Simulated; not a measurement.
**Band structure of HfIr₃**

```xyz
4
Lattice="3.9260 0.0000 0.0000 0.0000 3.9260 0.0000 0.0000 0.0000 3.9260" Properties=species:S:1:pos:R:3 pbc="T T T"
Hf    0.0000    0.0000    0.0000
Ir    0.0000    1.9630    1.9630
Ir    1.9630    0.0000    1.9630
Ir    1.9630    1.9630    0.0000
```

Atom numbers follow the list: Hf1, Ir2, Ir3, Ir4.

The cell comes from COD entry 1522740, which wasn't checked; take it as a given geometry.

Spin polarisation is left out, and whether a magnetic state lies lower isn't shown here.

No spin–orbit coupling, which matters for the heavy atoms here.

The calculation used an electronic-structure code, DFT, LDA, all-electron LAPW, scalar-relativistic.

The runs use a Γ-centred 11×11×11 k mesh, Fermi–Dirac smearing of 0.05 eV, basis error target 1 meV/atom, no spin polarisation.

Points in fractions of the reciprocal vectors of this cell: Γ (0, 0, 0), X (0, 0.5, 0), M (0.5, 0.5, 0), R (0.5, 0.5, 0.5). The path runs Γ–X–M–Γ–R–X–R–M. Energies are in eV from the Fermi level; (×n) counts levels within 4 meV of each other, which need not be degenerate by symmetry.

**Question.** Is there a gap?

**Answer.** none: with an odd electron count and no spin polarisation the bands can't all be full, a metal in this set-up (in compounds, spin order or a distortion in a larger cell can open a gap).

**Question.** List the levels between -14 and 8 eV at the symmetry points.

**Answer.** 
Γ: -11.07 (×3), -11.06 (×3), -11.06, -9.56, -6.40, -6.38 (×2), -5.78 (×3), -2.29 (×3), 0.01 (×2), 1.33, 1.90 (×3), 2.96 (×3), 4.78 (×2), 6.75 (×3)
X: -11.09 (×2), -11.08 (×2), -11.07 (×3), -6.82, -6.34, -4.94, -4.81, -4.53, -3.70, -3.60 (×2), -3.24 (×2), -2.13, -1.71, -1.18, -1.07 (×2), 0.37, 1.91, 1.97 (×2), 3.08, 3.69, 6.52, 7.86
M: -11.09 (×2), -11.08, -11.07 (×3), -11.06, -5.10 (×2), -4.75, -4.37, -4.02, -3.44 (×2), -3.42, -3.25 (×2), -3.04, -1.74, -1.66, -1.59 (×2), -0.70, -0.68, 2.87 (×2), 3.32 (×2), 3.45, 6.90, 7.65
R: -11.07 (×3), -11.07 (×4), -6.69 (×3), -6.13, -3.15 (×3), -2.35 (×3), -1.68 (×2), -0.10, 0.89 (×3), 1.37 (×3), 3.93 (×3), 5.70 (×2)

Run time: the run behind this (4 atoms in its input) needed 2 min (wall time) on one thread of Intel Xeon 6975P-C (Granite Rapids), with a peak memory of 1 GiB. Launch command: `dft run input.yaml --threads 1 --pin off --max-ram 4096MiB --backend cpu --events-out ev --progress --plain --runs-dir out`. The host was shared with other jobs. The program was a development build.
